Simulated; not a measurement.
A series in volume per atom on LaAs

Results calculated with an electronic-structure code, not measured. Periodic Kohn-Sham DFT of a crystal at fixed atoms; pressure and stress are positive in compression; the energy is the free energy less that of spherical unpolarised free atoms; site moments are those in the method's own spheres, positive along +z.

Cell of the first row (space group Fm-3m, No. 225):
```
LaAs
1.0
      0.0000     3.0005     3.0005
      3.0005     0.0000     3.0005
      3.0005     3.0005     0.0000
La As
1 1
Direct
  0.00000 0.00000 0.00000
  0.50000 0.50000 0.50000
```

Settings of every row: method frozen-core PAW; functional PBE; relativity scalar; k mesh 12x12x12; filling fermi-dirac; smearing width 0.05 eV; wave cutoff 420 eV; paw set soft_2.

Atom start moment: 0 on all atoms.

Limits: no spin-orbit coupling on heavy atoms.

```csv
row,volume per atom (Å³),pressure (GPa)
1,27.014,7.51
2,28.148,?
3,28.723,2.353
4,29.297,0.933
5,30.446,-1.517
```

Question: what pressure should row 2 give?

Worked fit of pressure. Take u = (V_r/V)^(2/3) − 1 with V_r = 29.01 Å³ an atom, which is twice the finite (Eulerian) strain; such expansions in the strain, on which the Birch-Murnaghan equation of state is built, carry the rest volume and the bulk modulus. The shown rows have u = 0.04867, 0.00665, -0.00654, -0.0317. Least squares give pressure = 1.6252 + 107.714 × u + 271.13 × u² GPa; a straight line predicts inner rows, each left out in turn, worse (root mean square 0.28 against 0.0012 GPa). The rows lie off it by 0.000, 0.000, 0.001, 0.000. The pressure vanishes at u = -0.0157, or V = 29.71 Å³ an atom, and there the bulk modulus at fixed shape and fractions is B = −V dP/dV = (2/3)(1 + u) dP/du = 65.1 GPa. The withheld row has u = 0.02031, so the fit gives 1.6252 + 107.714 × (0.02031) + 271.13 × (0.02031)² = 3.925 GPa.

The calculation gave 3.921 GPa. The fit lies 0.004 GPa (0.044 % of the column's range) above it; its largest miss of a shown row is 0.001 GPa.

Timing: 5 timed runs behind this (inputs of 2 atoms) needed 3.4 to 10 s of wall time each (median 3.6 s), on one thread (processor not recorded). The program was a development build.
